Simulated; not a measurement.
# Zr$_{2}$Ni: pressure against volume

Zr$_{2}$Ni, I4/mcm, a = 6.421 Å, c = 5.147 Å. The structure is a COD entry; whether it is the stable form wasn't checked. The program: PBEsol, PAW, 420 eV, Γ-centred 10×10×10 mesh on 6 atoms, Gaussian smearing 0.10 eV; no spin polarisation. Shape and atoms are relaxed at each volume; pressure is positive in compression.

```tsv
V (Å³/atom)	P (GPa)
16.626	9.02
17.156	?
17.687	0.00
18.218	-3.62
18.748	-6.72
```

Take V0 = 17.687 Å³/atom, fit the third-order Birch–Murnaghan form to the other rows, and predict the missing pressure.

With the Eulerian strain f = ½[(V0/V)^(2/3) − 1] and y = P/[3f(1 + 2f)^(5/2)], the form is the line y = B0 + 1.5 B0 (B0′ − 4) f. Rows (f, y): 0.02105, 128.8; -0.00976, 129.9; -0.01905, 129.6. Means f = -0.002587, y = 129.43; Σ(Δf)² = 0.0008812, ΣΔfΔy = -0.02106; the slope is their ratio. y = 129.4 − 23.90 f GPa, so B0 = 129.4 GPa and B0′ = 4 + 2 × (-23.90)/(3 × 129.4) = 3.88. At V = 17.156, f = 0.01026, y = 129.15 and P = 4.18 GPa. The run gave 4.19 GPa, so the fit is 0.01 GPa too low, within twice the rms miss on the fitted rows (0.009 GPa).

Wall time of the runs with 6 atoms in the input, where recorded: PBEsol fixed-volume relaxation (4 runs), 4 to 5.1 min each; PBEsol cell relaxation, 6.9 min. They ran on one thread of Arm Neoverse N1. The times give a sense of scale, and aren't a controlled comparison. The hosts were shared, so the times are rough. The program was a development build.
